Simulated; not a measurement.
# Ta2Sn2O7 — 181Ta nuclear quadrupole resonance

Cell: a COD entry whose atoms were relaxed with PBE, the cell held.

Space group Fd-3m:1 (No. 227); a = 10.4700 Å.

| site | Wyckoff | site symmetry | x | y | z |
| --- | --- | --- | --- | --- | --- |
| Ta | 16d | .-3m | 0.1250 | 0.1250 | 0.6250 |
| Sn | 16c | .-3m | 0.6250 | 0.6250 | 0.1250 |
| O9 | 8a | -43m | 0.5000 | 0.5000 | 0.0000 |
| O11 | 48f | 2.mm | 0.1912 | 0.5000 | 0.0000 |

One atom of each set is listed; the run and its k-mesh use a cell of 22 atoms with edges of 7.40, 7.40, 7.40 Å.

Computed with an electronic-structure code: DFT, PBE, plane waves and PAW, scalar-relativistic, 420 eV cutoff, Γ-centred 4×4×4 k-points, Fermi–Dirac smearing 0.01 eV.

181Ta: I = 7/2, Q = 3170 mb (year-2017 value). Static lattice, zero field.

(1) Predict the zero-field 181Ta lines of each site.

Results:

(1) For I = 7/2 and η = 0 the lines are |C_Q|/14 times 1, 2 and 3; η shifts the lowest up most.

```tsv
site	atoms	V_zz (10²¹ V/m²)	C_Q (MHz)	η	line frequencies (MHz)
Ta	4	5.42	415	0.00	29.7, 59.3, 89.0
```

An axis of threefold or higher order runs through Ta, so V_zz lies along it and η is zero.

At this cell the PBE pressure is 12 GPa, so with PBE the cell would grow if it were relaxed. The entry's cell may itself be off. Without spin–orbit coupling the gradients at and beside Ta can be off by some per cent, at some sites by more. With these PAW files V_zz is typically within 2 to 3 % of all-electron values, but misses above 10 % occur on Ta.

Run time: the run behind this (22 atoms in its input) took 39 s on 4 threads of Arm Neoverse N1, with a peak memory of 1.2 GiB. The command was `dft run input.yaml --threads 4 --pin off --max-ram 8192MiB --backend cpu --events-out ev --progress --plain --runs-dir out`. The host was shared, and the program was a development build.
